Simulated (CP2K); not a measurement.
# CuCl (P6_3mc) in CP2K: a series of runs

Runs on CuCl. Level: LDA+U. Tasks: single point.

All numbers are computed with CP2K 2026.2; they aren't measurements. Logs are shortened: lines on timing, memory, paths and dates and some standing lists are left out, and cuts for length are marked.

## 1. The structure

The structure is hexagonal, space group P6_3mc (No. 186). The conventional cell has a = 3.910 Å, b = 3.910 Å, c = 6.420 Å, α = 90.00°, β = 90.00°, γ = 120.00°. Cu (site symmetry 3m) has 4 Cl at 2.38 to 2.47 Å as nearest neighbours. Around Cl (site symmetry 3m) lie 4 Cu at 2.38 to 2.47 Å.

## 2. Single point, LDA+U

Contents of cucl_scf.inp:

```
&GLOBAL
  PROJECT cucl_scf
  RUN_TYPE ENERGY_FORCE
  PRINT_LEVEL LOW
&END GLOBAL
&FORCE_EVAL
  METHOD QS
  STRESS_TENSOR ANALYTICAL
  &DFT
    BASIS_SET_FILE_NAME BASIS_MOLOPT
    POTENTIAL_FILE_NAME GTH_POTENTIALS
    PLUS_U_METHOD MULLIKEN
    &MGRID
      CUTOFF 450
      REL_CUTOFF 60
      NGRIDS 4
    &END MGRID
    &QS
      METHOD GPW
      EPS_DEFAULT 1.0E-10
    &END QS
    &KPOINTS
      SCHEME MONKHORST-PACK 6 6 3
      GAMMA_CENTERED T
      SYMMETRY T
      SYMMETRY_BACKEND SPGLIB
    &END KPOINTS
    &SCF
      SCF_GUESS ATOMIC
      EPS_SCF 1.0E-6
      MAX_SCF 100
      ADDED_MOS 20
      CHOLESKY OFF
      EPS_EIGVAL 1.0E-7
      &DIAGONALIZATION ON
        ALGORITHM STANDARD
      &END DIAGONALIZATION
      &MIXING ON
        METHOD BROYDEN_MIXING
        ALPHA 0.4
        BETA 1.5
        NBUFFER 8
      &END MIXING
      &SMEAR ON
        METHOD FERMI_DIRAC
        ELECTRONIC_TEMPERATURE [K] 580.226
      &END SMEAR
    &END SCF
    &XC
      &XC_FUNCTIONAL
        &LDA_X
        &END LDA_X
        &LDA_C_PW
        &END LDA_C_PW
      &END XC_FUNCTIONAL
    &END XC
    &PRINT
      &KPOINTS ON
      &END KPOINTS
      &MULLIKEN ON
      &END MULLIKEN
      &MO ON
        ENERGIES T
        OCCUPATION_NUMBERS T
        &EACH
          QS_SCF 0
        &END EACH
        ADD_LAST NUMERIC
      &END MO
    &END PRINT
  &END DFT
  &SUBSYS
    &CELL
      ABC 3.9100000000 3.9100000000 6.4200000000
      ALPHA_BETA_GAMMA 90.0000000000 90.0000000000 120.0000000000
      PERIODIC XYZ
    &END CELL
    &COORD
      SCALED
      Cu  0.6666666667 0.3333333333 0.5000000000
      Cu  0.3333333333 0.6666666667 0.0000000000
      Cl  0.6666666667 0.3333333333 0.8850000000
      Cl  0.3333333333 0.6666666667 0.3850000000
    &END COORD
    &KIND Cu
      BASIS_SET DZVP-MOLOPT-SR-GTH-q11
      POTENTIAL GTH-PADE-q11
      &DFT_PLUS_U
        L 2
        U_MINUS_J [eV] 4.0
      &END DFT_PLUS_U
    &END KIND
    &KIND Cl
      BASIS_SET DZVP-MOLOPT-SR-GTH-q7
      POTENTIAL GTH-PADE-q7
    &END KIND
    &PRINT
      &ATOMIC_COORDINATES ON
      &END ATOMIC_COORDINATES
      &CELL ON
      &END CELL
    &END PRINT
  &END SUBSYS
  &PRINT
    &FORCES ON
    &END FORCES
    &STRESS_TENSOR ON
    &END STRESS_TENSOR
  &END PRINT
&END FORCE_EVAL
```

Potentials or basis: GTH_POTENTIALS Cu GTH-PADE-q11, Cl GTH-PADE-q7; DZVP-MOLOPT-SR-GTH basis.

Command:

```sh
$ OMP_NUM_THREADS=1 cp2k.psmp -i cucl_scf.inp -o cucl_scf.out
```

cucl_scf.out:

```text

 CP2K| version string:                                       CP2K version 2026.2
 CP2K| Input file name                                              cucl_scf.inp

 GLOBAL| Force Environment number                                              1
 GLOBAL| Basis set file name                                        BASIS_MOLOPT
 GLOBAL| Potential file name                                      GTH_POTENTIALS
 GLOBAL| MM Potential file name                                     MM_POTENTIAL
 GLOBAL| Coordinate file name                                      __STD_INPUT__
 GLOBAL| Method name                                                        CP2K
 GLOBAL| Project name                                                   cucl_scf
 GLOBAL| Run type                                                   ENERGY_FORCE
 GLOBAL| FFT library                                                       FFTW3
[... 6 lines left out ...]
 GLOBAL| Total number of message passing processes                             1
 GLOBAL| Number of threads for this process                                    1
 GLOBAL| CPU model name                          AMD EPYC 7R43 64-Core Processor

 CELL| Volume [angstrom^3]:                                            85.000049
 CELL| Vector a [angstrom]:       3.910     0.000     0.000   |a| =     3.910000
 CELL| Vector b [angstrom]:      -1.955     3.386     0.000   |b| =     3.910000
 CELL| Vector c [angstrom]:       0.000     0.000     6.420   |c| =     6.420000
 CELL| Angle (b,c), alpha [degree]:                                    90.000000
 CELL| Angle (a,c), beta  [degree]:                                    90.000000
 CELL| Angle (a,b), gamma [degree]:                                   120.000000
 CELL| Numerically orthorhombic:                                              NO
 CELL| Periodicity                                                           XYZ

 CELL_REF| Volume [angstrom^3]:                                        85.000049
 CELL_REF| Vector a [angstrom     3.910     0.000     0.000   |a| =     3.910000
 CELL_REF| Vector b [angstrom    -1.955     3.386     0.000   |b| =     3.910000
 CELL_REF| Vector c [angstrom     0.000     0.000     6.420   |c| =     6.420000
 CELL_REF| Angle (b,c), alpha [degree]:                                90.000000
 CELL_REF| Angle (a,c), beta  [degree]:                                90.000000
 CELL_REF| Angle (a,b), gamma [degree]:                               120.000000
 CELL_REF| Numerically orthorhombic:                                          NO
 CELL_REF| Periodicity                                                       XYZ
[... 10 lines left out ...]

  Total number of            - Atomic kinds:                                   2
                             - Atoms:                                          4
                             - Shell sets:                                     4
                             - Shells:                                        24
                             - Primitive Cartesian functions:                 20
                             - Cartesian basis functions:                     88
                             - Spherical basis functions:                     76

  Maximum angular momentum of- Orbital basis functions:                        3
                             - Local part of the GTH pseudopotential:          0
                             - Non-local part of the GTH pseudopotential:      4

 MODULE QUICKSTEP: ATOMIC COORDINATES IN ANGSTROM

   Atom Kind Element         X             Y             Z       Z(eff)     Mass
      1    1 Cu   29      1.955000      1.128720      3.210000  11.0000  63.5460
      2    1 Cu   29     -0.000000      2.257440      0.000000  11.0000  63.5460
      3    2 Cl   17      1.955000      1.128720      5.681700   7.0000  35.4530
      4    2 Cl   17     -0.000000      2.257440      2.471700   7.0000  35.4530

 SCF PARAMETERS         Density guess:                                    ATOMIC
[... 9 lines left out ...]
                        --------------------------------------------------------
                        level_shift [a.u.]:                             0.000000
                        added MOs                                        20    0
                        --------------------------------------------------------
                        Mixing method:                            BROYDEN_MIXING
[... 11 lines left out ...]
 *******************************************************************************
 BRILLOUIN| K-point scheme                                        Monkhorst-Pack
 BRILLOUIN| K-Point grid                                             6    6    3
 BRILLOUIN| Gamma-centered k-point mesh                                     ON
 BRILLOUIN| K-point symmetry accuracy                               0.100000E-05
 BRILLOUIN| K-Point point group symmetrization                                ON
 BRILLOUIN| Symmetry backend                                             SPGLIB
 BRILLOUIN| Symmetry reduction method                                    SPGLIB
 BRILLOUIN| Wavefunction type                                            COMPLEX
 BRILLOUIN| List of Kpoints [2 Pi/Bohr]                                       14
 BRILLOUIN| Number           Weight            X              Y              Z
 BRILLOUIN|     1           0.03704       -0.33333       -0.33333       -0.33333
 BRILLOUIN|     2           0.01852       -0.33333       -0.33333        0.00000
 BRILLOUIN|     3           0.22222       -0.33333       -0.16667       -0.33333
[... 26 lines left out ...]

 *** WARNING in dft_plus_u.F:1434 :: DFT+U energy contribution is negative ***
 *** possibly due to unphysical Mulliken charges!                          ***

     1 NoMix/Diag. 0.40E+00    2.2     0.74612583      -126.2118318815 -1.26E+02

 *** WARNING in dft_plus_u.F:1434 :: DFT+U energy contribution is negative ***
 *** possibly due to unphysical Mulliken charges!                          ***

     2 Broy./Diag. 0.40E+00    2.9     0.03802169      -127.1138010369 -9.02E-01

 [... this warning repeats ...]
     3 Broy./Diag. 0.40E+00    2.8     0.02899626      -126.4688385550  6.45E-01

     4 Broy./Diag. 0.40E+00    2.8     0.00721700      -126.1982835058  2.71E-01

     5 Broy./Diag. 0.40E+00    2.9     0.00279571      -126.2073892132 -9.11E-03
[... 15 lines left out ...]
    13 Broy./Diag. 0.40E+00    2.8     0.00000158      -126.2230449139  3.05E-05

    14 Broy./Diag. 0.40E+00    2.9     0.00000097      -126.2230551256 -1.02E-05

  *** SCF run converged in    14 steps ***

  Electronic density on regular grids:        -35.9999999675        0.0000000325
  Core density on regular grids:               35.9999999962       -0.0000000038
  Total charge density on r-space grids:        0.0000000287
  Total charge density g-space grids:           0.0000000287

  Overlap energy of the core charge distribution:               0.00000000227592
  Self energy of the core charge distribution:               -196.23308202733284
  Core Hamiltonian energy:                                     58.84234231613318
  Hartree energy:                                              32.14939447911273
  Exchange-correlation energy:                                -20.90844775856078
  Electronic entropic energy:                                  -0.00000000000795
  Fermi energy:                                                 0.06885216167920

  DFT+U energy:                                                -0.07326213726385

  Total energy:                                              -126.22305512564360
  Total energy (extrapolated to T->0):                       -126.22305512563962

 MO| EIGENVALUES AND OCCUPATION NUMBERS FOR K POINT 1
 MO|
 MO|  Index      Eigenvalue [a.u.]        Eigenvalue [eV]             Occupation
 MO|      1              -0.497916             -13.548990               2.000000
 MO|      2              -0.497916             -13.548981               2.000000
 MO|      3              -0.124517              -3.388291               2.000000
 MO|      4              -0.124516              -3.388266               2.000000
 MO|      5              -0.111394              -3.031176               2.000000
 MO|      6              -0.108020              -2.939363               2.000000
[... 30 lines left out ...]
 MO|     37               0.890488              24.231403               0.000000
 MO|     38               0.962666              26.195477               0.000000
 MO| Sum:                                                              36.000000
 MO| E(Fermi):            0.068852 a.u.          1.873563 eV
 MO| Band gap:            0.264682 a.u.          7.202372 eV

 MO| EIGENVALUES AND OCCUPATION NUMBERS FOR K POINT 2
 MO|
 MO|  Index      Eigenvalue [a.u.]        Eigenvalue [eV]             Occupation
 MO|      1              -0.497977             -13.550644               2.000000
 MO|      2              -0.497976             -13.550628               2.000000
 MO|      3              -0.115386              -3.139822               2.000000
 MO|      4              -0.115385              -3.139790               2.000000
 MO|      5              -0.113084              -3.077168               2.000000
 MO|      6              -0.106332              -2.893437               2.000000
[... 30 lines left out ...]
 MO|     37               0.857213              23.325951               0.000000
 MO|     38               0.985414              26.814472               0.000000
 MO| Sum:                                                              36.000000
 MO| E(Fermi):            0.068852 a.u.          1.873563 eV
 MO| Band gap:            0.269728 a.u.          7.339669 eV

 MO| EIGENVALUES AND OCCUPATION NUMBERS FOR K POINT 3
 MO|
 MO|  Index      Eigenvalue [a.u.]        Eigenvalue [eV]             Occupation
 MO|      1              -0.500237             -13.612136               2.000000
 MO|      2              -0.498016             -13.551704               2.000000
 MO|      3              -0.131434              -3.576501               2.000000
 MO|      4              -0.128767              -3.503921               2.000000
 MO|      5              -0.102371              -2.785649               2.000000
 MO|      6              -0.101031              -2.749192               2.000000
[... 514 lines left out ...]
 MO|     37               0.803749              21.871135               0.000000
 MO|     38               1.003080              27.295201               0.000000
 MO| Sum:                                                              36.000000
 MO| E(Fermi):            0.068852 a.u.          1.873563 eV

 !-----------------------------------------------------------------------------!
                     Mulliken Population Analysis

 #  Atom  Element  Kind  Atomic population                           Net charge
       1     Cu       1         10.886821                              0.113179
       2     Cu       1         10.886822                              0.113178
       3     Cl       2          7.113178                             -0.113178
       4     Cl       2          7.113178                             -0.113178
 # Total charge                             36.000000                  0.000000

 !-----------------------------------------------------------------------------!

 ENERGY| Total FORCE_EVAL ( QS ) energy [hartree]           -126.223052714583545

 FORCES| Atomic forces [hartree/bohr]
 FORCES|   Atom     x               y               z               |f|
 FORCES|      1  1.90838196E-05 -3.40624556E-05  1.47055092E-03   1.47106915E-03
 FORCES|      2 -1.90599461E-05  3.40756677E-05  1.47322067E-03   1.47373796E-03
 FORCES|      3  1.63767223E-05 -2.90813513E-05 -1.47189576E-03   1.47227411E-03
 FORCES|      4 -1.64011471E-05  2.90690751E-05 -1.47183947E-03   1.47221787E-03
 FORCES| Sum    -5.51350266E-10  9.35864448E-10  3.63494932E-08
 FORCES| Total atomic force                                       3.63657186E-08

 STRESS| Analytical stress tensor [bar]
 STRESS|                        x                   y                   z
 STRESS|      x       -9.87200733825E+04  -7.97683159385E+01  -6.95681939017E-02
 STRESS|      y       -7.97683159385E+01  -9.89977030968E+04  -4.19401582476E-02
 STRESS|      z       -6.95681939017E-02  -4.19401582476E-02  -1.04854684728E+05
 STRESS| 1/3 Trace                                            -1.00857487069E+05
 STRESS| Determinant                                          -1.02475051188E+15

 STRESS| Eigenvectors and eigenvalues of the analytical stress tensor [bar]
 STRESS|                        1                   2                   3
 STRESS| Eigenvalues  -1.04854684729E+05  -9.90189899217E+04  -9.86987865564E+04
 STRESS|      x           0.000011435413      0.257835376019      0.966188862874
 STRESS|      y           0.000007316455      0.966188862890     -0.257835376110
 STRESS|      z           0.999999999908     -0.000010017531     -0.000009162328
```

Run time: 51 s. Hardware: 1 thread of AMD EPYC 7R43 (Zen 3), shared host; peak memory 0.41 GiB.

Results:

| Property | Result |
| --- | --- |
| Free energy | -3434.7039 eV |
| Largest force | 0.076 eV/Å |
| Band gap on the k mesh | 1.95 eV, direct |
| Mulliken charges | Cu +0.11; Cl -0.11 e |

Forces on the atoms (eV/Å):
```
Cu   0.001 -0.002  0.076
Cu  -0.001  0.002  0.076
Cl   0.001 -0.001 -0.076
Cl  -0.001  0.001 -0.076
```

Levels at points of the mesh, in eV from the valence-band top:
```tsv
k point	band 15	band 16	band 17	band 18	band 19	band 20	band 21	band 22
(0.00, 0.00, 0.00)	-0.48	-0.14	0.00	0.00	1.95	4.27	8.24	8.54
(0.00, 0.50, 0.00)	-1.46	-1.33	-0.73	-0.62	4.97	6.02	6.66	7.29
```

Caveat: Mulliken charges move with the basis; the U term came out negative, which shows unphysical Mulliken occupations; this program's U acts on Mulliken populations of all basis functions of the shell, so it isn't the U of plane-wave codes; energies scatter by some meV and the pressure isn't listed; the basis of atomic orbitals isn't converged, which shifts pressures, moduli and gaps.

[end of part 1 of 2]
